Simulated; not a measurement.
## Gd2CCl under changes of volume

One of the cells (20.294 Å³/atom); the others are scaled copies at fixed shape and fractional positions:

```
Gd Cl C
1.0
     1.84853    1.06725    6.85772
    -1.84853    1.06725    6.85772
     0.00000   -2.13450    6.85772
Gd Cl C
2 1 1
Cartesian
  0.0000 0.0000 4.7213
  0.0000 0.0000 15.8519
  0.0000 0.0000 0.0000
  0.0000 0.0000 10.2866
```

The cell comes from a database or a generator and needn't be the stable form of this composition.

```yaml
Program: an electronic-structure code
Functional: PBE
Potentials_or_basis: built-in PAW
Cutoff: "420 eV (not typed: the program's choice for these potentials)"
k_mesh: 8 × 8 × 8
Occupations: fermi-dirac, width 0.05 eV
Spin: collinear spin, ferromagnetic start
Starting_moments: "[7.0, 7.0, 0.0, 0.0] μB"
```

```csv
volume (Å³/atom),energy over the lowest point (meV/atom),pressure (GPa),moment (μB per cell),largest force (eV/Å)
19.076,?,?,?,?
19.482,11.76,4.4,14.22,0.605
19.888,3.43,2.3,14.22,0.404
20.294,0.00,0.5,14.23,0.217
20.700,0.99,-1.1,14.24,0.042
21.106,5.95,-2.6,14.24,0.121
21.512,14.45,-3.9,14.25,0.273
```

**Question.** What does the run at 19.076 Å³/atom give?

**Answer.** Energy over the lowest point 25.56 meV/atom; pressure 6.6 GPa; moment 14.21 μB per cell; largest force 0.818 eV/Å.

Worked out: A Birch-Murnaghan fit of order 3 (a polynomial in V^(-2/3)) to the other rows has its minimum at 20.40 Å³/atom with B0 = V·E''(V) = 85 GPa and B' = 4.4 at fixed shape and positions, which overstates the stiffness. It gives 25.58 meV/atom at 19.076 Å³/atom, against the run's 25.56, and -dE/dV = 6.6 GPa, against 6.6. A straight line through the other rows of the moment, of slope 0.0155 μB per Å³/atom, extrapolates to 14.21 μB, against the run's 14.21.

Energies are extrapolated to zero smearing.

Caveats: without U or exact exchange the f levels are misplaced, which can shift volumes.

Timing: 7 timed runs behind this (PBE single point; inputs of 4 atoms) took 9.6 to 12 s of wall time each (median 10 s), on 2 threads of Intel Xeon 6975P-C (Granite Rapids). Launch command: `dft run input.yaml --threads 2 --pin off --max-ram 5120MiB --backend cpu --events-out ev --progress --plain --runs-dir out`. The hosts were shared with other jobs. The program was a development build.
